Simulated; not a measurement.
# LaCuSeO, relaxation

Launch command:

```bash
dft run input.yaml --threads 2 --pin off --max-ram 2560MiB --backend cpu --events-out ev --progress --plain --runs-dir out
```

input.yaml:

```yaml
crystal:
  lattice:
    - [4.086784, 0.0, 0.0]
    - [0.0, 4.086784, 0.0]
    - [0.0, 0.0, 8.840035]
  atoms:
    - { symbol: Cu, position: [0.25, 0.75, 0.5] }
    - { symbol: Cu, position: [0.75, 0.25, 0.5] }
    - { symbol: La, position: [0.25, 0.25, 0.1398] }
    - { symbol: La, position: [0.75, 0.75, 0.8602] }
    - { symbol: Se, position: [0.25, 0.25, 0.6698] }
    - { symbol: Se, position: [0.75, 0.75, 0.3302] }
    - { symbol: O, position: [0.25, 0.75, 0.0] }
    - { symbol: O, position: [0.75, 0.25, 0.0] }
  symmetry: { tolerance: 0.0003 }
kpoints:
  mp_grid: { grid: [6, 6, 4], shift: [0, 0, 0] }
magnetization:
  spin_polarized: false
scf:
  occupations: { method: fermi_dirac }
  lower_state_search: "off"
hamiltonian:
  pseudopotentials: { kind: paw }
  xc: pbe
basis:
  ecutwfc: 420
  fft_grid_basis: typed
relax:
  max_steps: 60
  cell: { p_target: 20.0 }
  f_tol: 0.03
output:
  forces: true
  stress: true
  eigenvalues: true
  bader: true
  populations: true
  elf: true
  write_potential: true
  volumetric_format: npy
  dos:
    e_range: [-12, 8]
    de: 0.05
    projected: { site_lists: { Cu: [Cu], La: [La], O: [O], Se: [Se] } }
  write_density: true
checkpoint:
  read: saved_state
```

Origin of the cell: a database entry, scaled a little.

The smearing width isn't typed, so it takes its default of 0.1 eV.

The saved state is a converged single point of the same cell.

Steps («new basis» is an SCF on plane waves selected anew at the same cell):

```json
{"step": "1", "ΔH (meV/atom)": "0.0", "max force component (eV/Å)": "0.110", "P (GPa)": "-0.57", "volume (Å³)": "147.64", "SCF iterations": "8", "step was": "accepted"}
{"step": "2", "ΔH (meV/atom)": "-209.2", "max force component (eV/Å)": "0.734", "P (GPa)": "15.35", "volume (Å³)": "128.25", "SCF iterations": "9", "step was": "accepted"}
{"step": "3", "ΔH (meV/atom)": "-227.0", "max force component (eV/Å)": "0.468", "P (GPa)": "21.32", "volume (Å³)": "121.65", "SCF iterations": "8", "step was": "accepted"}
{"step": "4", "ΔH (meV/atom)": "-230.9", "max force component (eV/Å)": "0.130", "P (GPa)": "19.80", "volume (Å³)": "122.94", "SCF iterations": "7", "step was": "accepted"}
{"step": "5", "ΔH (meV/atom)": "-231.3", "max force component (eV/Å)": "0.001", "P (GPa)": "20.04", "volume (Å³)": "122.82", "SCF iterations": "6", "step was": "accepted"}
{"step": "6", "ΔH (meV/atom)": "-231.3", "max force component (eV/Å)": "0.004", "P (GPa)": "19.98", "volume (Å³)": "122.84", "SCF iterations": "7", "step was": "accepted"}
{"step": "7", "ΔH (meV/atom)": "-229.5", "max force component (eV/Å)": "0.004", "P (GPa)": "19.82", "volume (Å³)": "122.84", "SCF iterations": "9", "step was": "new basis"}
{"step": "8", "ΔH (meV/atom)": "-229.5", "max force component (eV/Å)": "0.002", "P (GPa)": "20.01", "volume (Å³)": "122.68", "SCF iterations": "5", "step was": "accepted"}
{"step": "9", "ΔH (meV/atom)": "-229.5", "max force component (eV/Å)": "0.002", "P (GPa)": "20.01", "volume (Å³)": "122.68", "SCF iterations": "7", "step was": "new basis"}
```

The starting structure.

Space group P4/nmm (No. 129); the run's cell has a = 4.087 Å, b = 4.087 Å, c = 8.840 Å, α = 90.00°, β = 90.00°, γ = 90.00°. Shortest distances: La–O 2.39 Å, Cu–Se 2.54 Å, Cu–Cu 2.89 Å, O–O 2.89 Å, La–Se 3.34 Å, O–Se 3.56 Å.

After:

Space group P4/nmm (No. 129); the run's cell has a = 3.923 Å, b = 3.923 Å, c = 7.972 Å, α = 90.00°, β = 90.00°, γ = 90.00°. Shortest distances: La–O 2.31 Å, Cu–Se 2.41 Å, Cu–Cu 2.77 Å, O–O 2.77 Å, La–Se 3.09 Å, O–Se 3.24 Å.

```xyz
8
Lattice="3.9230 0.0000 0.0000 0.0000 3.9230 0.0000 0.0000 0.0000 7.9716" Properties=species:S:1:pos:R:3 pbc="T T T"
Cu    0.9808    2.9423    3.9858
Cu    2.9423    0.9808    3.9858
La    0.9808    0.9808    1.2219
La    2.9423    2.9423    6.7497
Se    0.9808    0.9808    5.3937
Se    2.9423    2.9423    2.5779
O     0.9808    2.9423    0.0000
O     2.9423    0.9808    0.0000
```

| Property | Result |
| --- | --- |
| Enthalpy lowered by | 229.5 meV/atom |
| Volume change | -16.91 % |
| Final pressure | 20.01 GPa |
| Relaxation steps listed | 9 |

Caveats: no spin-orbit coupling, though heavy elements are present; the relaxation held the start's symmetry, so the end may be a saddle point.

It ran for 2.6 min on 2 threads of Arm Neoverse V1, with other jobs on the host, peak memory 0.63 GiB, from a saved density.
